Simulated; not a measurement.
# Phonon spectrum of ScAl2

All numbers below come from DFT PBE, scalar-relativistic, plane waves, PAW. Plane waves to 420 eV; Γ-centred k mesh 10×10×10; Fermi-Dirac smearing of 0.15 eV. No spin polarisation. Phonons by linear response, acoustic sum rule imposed.

The cell, relaxed at this level:
```xyz
6
Lattice="0.0000 3.7949 3.7949 3.7949 0.0000 3.7949 3.7949 3.7949 0.0000" Properties=species:S:1:pos:R:3 pbc="T T T"
Sc    0.0000    0.0000    0.0000
Sc    1.8974    1.8974    1.8974
Al    4.7436    4.7436    4.7436
Al    4.7436    2.8461    2.8461
Al    2.8461    4.7436    2.8461
Al    2.8461    2.8461    4.7436
```

It was relaxed at this level from a Materials Project cell. In a metal, frequencies and elastic constants depend on the k mesh and the smearing, soft modes and shear constants most. The q mesh is coarse, so values between its points are rough.

Force constants from linear response on a 2×2×2 q mesh.

Question: Is the structure dynamically stable on this mesh?

Answer: Yes, on this mesh: no mode is imaginary.

Question: Give the frequencies (cm⁻¹; i marks imaginary ones) at the irreducible q points, in fractions of the reciprocal vectors.

Answer:
| q | star | frequencies |
| --- | --- | --- |
| 0.000 0.000 0.000 | 1 | 0 0 0 158 158 158 190 190 190 198 198 198 259 259 342 342 342 458 |
| 0.000 0.000 -0.500 | 4 | 137 137 149 149 153 190 195 197 197 228 228 238 238 240 325 325 343 431 |
| 0.000 -0.500 -0.500 | 3 | 142 142 159 159 178 178 187 187 216 216 243 243 253 253 300 300 396 396 |

Time and hardware: the PBE phonon run behind this took 13 min (wall time) on one thread of Intel Xeon 6975P-C (Granite Rapids), with a peak memory of 2.2 GiB. Launch command: `dft run input.yaml --threads 1 --pin off --max-ram 2560MiB --backend cpu --events-out ev --progress --plain --runs-dir out`. The host was shared, so the time is rough. The program was a development build.
